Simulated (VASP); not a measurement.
The system is AgAu.

```
Ag Au
1.0
     1.45759    0.84154    4.73064
    -1.45759    0.84154    4.73064
     0.00000   -1.68308    4.73064
Ag Au
1 1
Direct
  0.00000 0.00000 0.00000
  0.50000 0.50000 0.50000
```

The cell comes from a database or a generator and needn't be the stable form of this composition.

| Quantity | Value |
| --- | --- |
| Program | VASP 6.6.1 |
| Task | relaxation of cell and atoms |
| Functional | PBE |
| Potentials or basis | VASP PAW PBE potentials, release 64 (Ag, Au) |
| Cutoff | 600 eV |
| k mesh | 6 × 6 × 6 |
| Occupations | gaussian, width 0.1 eV |
| Spin | no spin polarisation |

At the start: pressure 3.6 GPa; volume 17.41 Å³/atom.

Task: Where does the relaxation end?

Result: Over 5 steps the energy falls by 7.4 meV/atom and the volume is 17.93 Å³/atom (+3.0 %); space group R-3m (No. 166, to 0.05 Å).

The path:
```csv
step,energy change (eV),largest force (eV/Å),pressure (GPa),volume (Å³)
1,0.0000,0.0000,3.57,34.82
2,-0.0046,0.0000,-2.68,36.81
3,-0.0121,0.0000,-0.11,35.90
4,-0.0131,0.0000,-0.09,35.90
5,-0.0148,0.0000,-0.06,35.87
```

Final structure:
```cif
data_structure
_symmetry_space_group_name_H-M 'P 1'
_symmetry_Int_Tables_number 1
_cell_length_a 4.9954
_cell_length_b 4.9954
_cell_length_c 4.9954
_cell_angle_alpha 34.602
_cell_angle_beta 34.602
_cell_angle_gamma 34.602
_cell_volume 35.87
loop_
_atom_site_label
_atom_site_type_symbol
_atom_site_fract_x
_atom_site_fract_y
_atom_site_fract_z
_atom_site_occupancy
Ag1 Ag 0.00000 0.00000 0.00000 1
Au1 Au 0.50000 0.50000 0.50000 1
```

Caveat: the k mesh is coarse (spacing up to 0.42 Å⁻¹), so the values aren't converged.

Time and hardware: the PBE cell relaxation behind this (2 atoms in its input) took 61 s on one MPI rank of Intel Xeon 6975P-C (Granite Rapids). The command was `mpirun -np 1 vasp_std > vasp.out`. The host was shared with other jobs, which can slow a run.
